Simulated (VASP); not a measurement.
A run of VASP 6.6.1 is set up as follows.

Contents of INCAR:

```
ALGO = Normal
EDIFF = 1E-6
ENCUT = 520
GGA = PE
ISIF = 2
ISMEAR = 0
ISPIN = 2
LASPH = True
LCHARG = False
LDAU = True
LDAUJ = 0 0
LDAUL = 2 -1
LDAUPRINT = 1
LDAUTYPE = 2
LDAUU = 7 0
LMAXMIX = 4
LORBIT = 11
LREAL = False
LWAVE = False
MAGMOM = 0 0
NBANDS = 19
NELM = 100
PREC = Accurate
SIGMA = 0.05
```

The input KPOINTS:

```
k-points
0
Gamma
  7 7 7
```

Contents of POSCAR:

```
TaN
1.0
    0.0000000000      2.1790013100      2.1790013100
    2.1790013100      0.0000000000      2.1790013100
    2.1790013100      2.1790013100      0.0000000000
Ta N
1 1
Direct
    0.5000000000      0.5000000000      0.5000000000
    0.0000000000      0.0000000000      0.0000000000
```

Potentials or basis: VASP PAW PBE potentials, release 64 (Ta_pv, N).

Command:

```console
$ cat potpaw_PBE.64/Ta_pv/POTCAR potpaw_PBE.64/N/POTCAR > POTCAR
$ mpirun -np 1 vasp_std > vasp.out
```

Problem. Estimate the pressure.

Solution. 38.9 GPa.

Problem. Estimate the net moment.

Solution. 0.00 μB per cell.

Problem. What does it give for the band gap on the k mesh?

Solution. None (metal or under the smearing width).

Eigenvalues of the final occupation matrices:
```
    site  spin  trace               eigenvalues
site 1 d     1   1.14  0.19 0.19 0.25 0.25 0.25
site 1 d     2   1.14  0.19 0.19 0.25 0.25 0.25
```

Caveat: the pressure on the cell as given is tens of GPa. The run has no spin-orbit coupling, so splittings on Ta are missing.

Cost: the PBE+U single point behind this (2 atoms in its input) needed 17 s (wall time) on one MPI rank of Intel Xeon Platinum 8375C (Ice Lake). The host was shared with other jobs, which can slow a run.
